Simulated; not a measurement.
Crystal: CuS.

```
CELL_PARAMETERS angstrom
3.62300 0.00000 0.00000
-1.81150 3.13761 0.00000
0.00000 0.00000 5.32036
ATOMIC_POSITIONS crystal
Cu 0.33333 0.66667 0.98421
S 0.66667 0.33333 0.89165
```

Measurements of this composition are mostly on another form, of space group No. 194.

- Program: an electronic-structure code
- Task: relaxation of cell and atoms
- Functional: RPBE
- Potentials or basis: all-electron LAPW, scalar-relativistic
- Basis error allowed: 0.001 eV/atom
- k mesh: 9 × 9 × 5
- Occupations: fermi-dirac, width 0.05 eV
- Spin: no spin polarisation

At the start: volume 30.24 Å³/atom.

Question: How do energy, volume and symmetry change on relaxing?

Answer: Over 6 steps the energy falls by 63.7 meV/atom and the volume is 33.52 Å³/atom (+10.9 %); space group P-6m2 (No. 187, to 0.05 Å).

Step by step:
```
step  energy change (eV)  largest force (eV/Å)  volume (Å³)
   1              0.0000                0.1653        60.48
   2             -0.0350                0.0374        62.34
   3             -0.0887                0.2223        68.51
   4             -0.1269                0.0088        66.96
   5             -0.1274                0.0009        67.05
   6             -0.1274                0.0009        67.05
```

Final structure:
```
Cu S
1.0
     3.78714    0.00000    0.00000
    -1.89357    3.27976    0.00000
     0.00000    0.00000    5.39775
Cu S
1 1
Cartesian
  0.0000 2.1865 5.0632
  1.8936 1.0933 5.0622
```

Caveat: this functional lacks dispersion, which binds the layers, so the pressure and a relaxed spacing across them are unreliable; the run has no spin polarisation.

Cost: the RPBE cell relaxation behind this (2 atoms in its input) took 2.2 min on one thread of Arm Neoverse V2, with a peak memory of 0.4 GiB. Launch command: `dft run input.yaml --threads 1 --pin off --max-ram 3072MiB --backend cpu --events-out ev --progress --plain --runs-dir out`. The host was shared, so the time is rough. The program was a development build.
